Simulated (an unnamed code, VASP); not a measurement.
**AlPt: VASP beside the unnamed code**

File INCAR:

```
SYSTEM = AlPt
PREC = Accurate
ENCUT = 520
EDIFF = 1E-6
ISMEAR = -1
SIGMA = 0.05
LREAL = .False.
LASPH = .True.
NELM = 60
ALGO = Fast
ISIF = 2
LWAVE = .False.
LCHARG = .False.
LMAXMIX = 4
LDAU = .True.
LDAUTYPE = 2
LDAUL = 2 -1
LDAUU = 3 0
LDAUJ = 0 0
LDAUPRINT = 1
GGA = PS
NBANDS = 36
```

The input KPOINTS:

```
Automatic mesh
0
Gamma
  5 5 5
  0 0 0
```

POSCAR

```
AlPt
1.0
    4.8789320700      0.0000000000      0.0000000000
    0.0000000000      4.8789320700      0.0000000000
    0.0000000000      0.0000000000      4.8789320700
Pt Al
4 4
Direct
    0.8449369400      0.6550630600      0.3449369400
    0.6550630600      0.3449369400      0.8449369400
    0.3449369400      0.8449369400      0.6550630600
    0.1550630600      0.1550630600      0.1550630600
    0.1559679000      0.3440321000      0.6559679000
    0.3440321000      0.6559679000      0.1559679000
    0.6559679000      0.1559679000      0.3440321000
    0.8440321000      0.8440321000      0.8440321000
```

input.yaml

```yaml
crystal:
  lattice:
    - [4.87893207, 0.0, 0.0]
    - [0.0, 4.87893207, 0.0]
    - [0.0, 0.0, 4.87893207]
  atoms:
    - { symbol: Pt, position: [0.84493694, 0.65506306, 0.34493694] }
    - { symbol: Pt, position: [0.65506306, 0.34493694, 0.84493694] }
    - { symbol: Pt, position: [0.34493694, 0.84493694, 0.65506306] }
    - { symbol: Pt, position: [0.15506306, 0.15506306, 0.15506306] }
    - { symbol: Al, position: [0.1559679, 0.3440321, 0.6559679] }
    - { symbol: Al, position: [0.3440321, 0.6559679, 0.1559679] }
    - { symbol: Al, position: [0.6559679, 0.1559679, 0.3440321] }
    - { symbol: Al, position: [0.8440321, 0.8440321, 0.8440321] }
hamiltonian:
  xc: pbesol
  pseudopotentials: { kind: paw }
  hubbard: { sites: [{ species: Pt, l: d, u_eff: 3.0 }] }
kpoints:
  mp_grid: { grid: [5, 5, 5] }
scf:
  occupations: { method: fermi_dirac, width: 0.05 }
output:
  forces: true
  stress: true
  eigenvalues: true
```

The cell is a database's computed one.

Alike in both runs: task single point; functional PBEsol; k mesh 5 × 5 × 5; occupations fermi-dirac, width 0.05 eV; no spin polarisation; Hubbard terms Pt d U = 3 eV.

|  | VASP | unnamed code |
| --- | --- | --- |
| version | VASP 6.6.1 | unnamed code |
| potentials or method | VASP PAW PBE potentials, release 64 (Pt, Al) | unnamed-code PAW |
| plane-wave cutoff (eV) | 520 | 420 |
| valence electrons in the cell | 52 | 84 |

```tsv
	VASP	unnamed code	unnamed code less VASP
gap on the k mesh at the Fermi level (eV)	none	none	-
pressure (GPa)	-5.7	-1.0	+4.70
rms of the force components (eV/Å)	0.030	0.015	-0.0154
```

The programs project onto different local orbitals, so the same U acts differently. Atom by atom the forces differ by 0.018 eV/Å (rms over components). A gap of «none» marks a metal or a gap that the smearing closes. The two sets of potentials don't hold the same shells in valence.

Caveats: U without spin polarisation on a metal has little footing; the U is typed as a test and isn't derived for this compound; the PAW data sets were made with another functional, which shifts forces and pressure a little (VASP); the PAW data sets come from PBE, with cores solved anew for the run's functional, which leaves a small shift of forces and pressure (unnamed code). Spin-orbit coupling is left out, which matters for the levels of Pt.

Cost of the runs:

|  | VASP | unnamed code |
| --- | --- | --- |
| wall time | not given | 2 s |
| run on | 1 core | 4 threads |
| processor | AMD EPYC 7R43 (Zen 3) | Arm Neoverse V2 |
| launch command | `mpirun -np 1 vasp_std > vasp.out` | `dft run input.yaml --threads 4 --pin off --max-ram 11264MiB --backend cpu --events-out ev --progress --plain --runs-dir out` |

Each run was timed once on a shared host, so it is rough. A run may also have computed things that aren't shown. The unnamed code was a development build. These times show the scale of the cost.
